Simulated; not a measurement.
**Defects on Ge sites of Ge**

Host: Ge (diamond type, Fd-3m), a cell from the COD. Each run holds one defect in a supercell and relaxes the ions at the host's lattice; DFT with the program (plane waves and PAW, scalar-relativistic, PBE). Charged cells have a uniform background.

(1) Rank the defects by the mean distance from the defect's site or atom to its neighbours, shortest first (in the host it is 2.45 Å).
A. Sb for Ge, cell charge +1
B. P for Ge, cell charge +1
C. Sn for Ge, cell charge 0
D. In for Ge, cell charge -1
E. vacancy, cell charge 0

Results:

(1) E (1.99 Å), B (2.43 Å), D (2.53 Å), C (2.57 Å), A (2.61 Å).

The neighbours move outwards for In for Ge (-1), Sn for Ge and Sb for Ge (+1). They move inwards for vacancy and P for Ge (+1). The widest shell is that of Sb for Ge (+1) (+6.7 %), the tightest that of vacancy (-18.8 %).

The perfect cells hold 54 atoms, so the defects feel their images. No gap above 0.1 eV remains in the cells of vacancy, P for Ge (+1), In for Ge (-1), Sn for Ge and Sb for Ge (+1), so the state there may be spread over the cell or only partly filled; the count of electrons, a small gap of the host in PBE or the small cell can cause that. The calculated pressure of the neutral cells reaches 4 GPa. The atoms started on their sites, so minima off the site may be missed. Runs in which the defect rebuilt its surroundings (a neighbour moved by more than 0.75 Å, or the shell split) are left out, so the table shows the tamer cases.

Cost: 5 timed runs behind this (inputs of 53 to 54 atoms) took 94 s to 7.4 min of wall time each (median 3.8 min), on 4 threads of various AMD EPYC, Arm Neoverse and Intel Xeon processors. Launch command: `dft run input.yaml --threads 4 --pin off --max-ram 8192MiB --backend cpu --events-out ev --progress --plain --runs-dir out`. The machines were shared with other jobs. The program was a development build.
